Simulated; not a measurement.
Clean, relaxed (100) surface of W, space group Im-3m (No. 229) (top face towards +c; held atoms: 1, 2, 3, 4, 5, 6, 7, 8):

```
W
1.0
     6.31875    0.00000    0.00000
     0.00000    6.31875    0.00000
     0.00000    0.00000   22.31875
W
20
Direct
  0.25000 0.75000 0.35844
  0.25000 0.25000 0.35844
  0.75000 0.75000 0.35844
  0.75000 0.25000 0.35844
  0.50000 0.50000 0.42922
  0.50000 0.00000 0.42922
  0.00000 0.50000 0.42922
  0.00000 0.00000 0.42922
  0.75000 0.25000 0.49881
  0.75000 0.75000 0.49881
  0.25000 0.25000 0.49881
  0.25000 0.75000 0.49881
  0.00000 0.00000 0.57252
  0.00000 0.50000 0.57252
  0.50000 0.00000 0.57252
  0.50000 0.50000 0.57252
  0.25000 0.75000 0.63555
  0.25000 0.25000 0.63555
  0.75000 0.75000 0.63555
  0.75000 0.25000 0.63555
```

Theory: DFT PBE+D3(BJ), scalar-relativistic, plane waves, PAW. Cutoff 420 eV; k points 3×3×1 on the computed 23-atom cell (Γ-centred); Gaussian smearing, width 0.10 eV; no spin polarisation. A dipole correction removes the field between periodic images along c.

COS is put on the top face, one molecule per 39.9 Å², and relaxed from 2 starts; the cell is lengthened along c to keep the vacuum. E_ads is per molecule, from the clean relaxed slab and the free relaxed molecule; negative means bound; no zero-point or thermal terms, forces under 0.04 eV/Å, and the free molecule is spin-polarised where open-shell. Heights count from the highest slab atom. Δp counts per cell along +c.

| start | E_ads (eV) | molecule | lowest atom's height (Å) | shortest contact | Δφ top (eV) | Δp (e·Å) |
| --- | --- | --- | --- | --- | --- | --- |
| upright, lowest atom O over a hollow over W site | -0.17 | whole | 3.07 | O–W 3.90 Å | -0.65 | +0.133 |
| flat, lowest atom O over a bridge W-W site | -7.38 | splits into CO + S | 0.69 | C–W 2.17 Å | +0.10 | -0.010 |

Each end is the local minimum that its start leads to. The pieces were run without spin polarisation.

Spin polarisation was left out, and a magnetic state may lie lower.

Wall times, where recorded: PBE+D3(BJ) cell relaxation, 1.4 s; PBE+D3(BJ) single point (3 runs, 3 to 23 atoms), 7.7 to 54 s each; PBE+D3(BJ) relaxation (4 runs, 3 to 23 atoms), 15 s to 32 min each. They ran on 4 threads of various Arm Neoverse and Intel Xeon processors. Launch command of the longest: `dft run input.yaml --threads 4 --pin off --max-ram 10240MiB --backend cpu --events-out ev --progress --plain --runs-dir out`. This isn't a like-for-like benchmark. The hosts were shared, and the program was a development build.
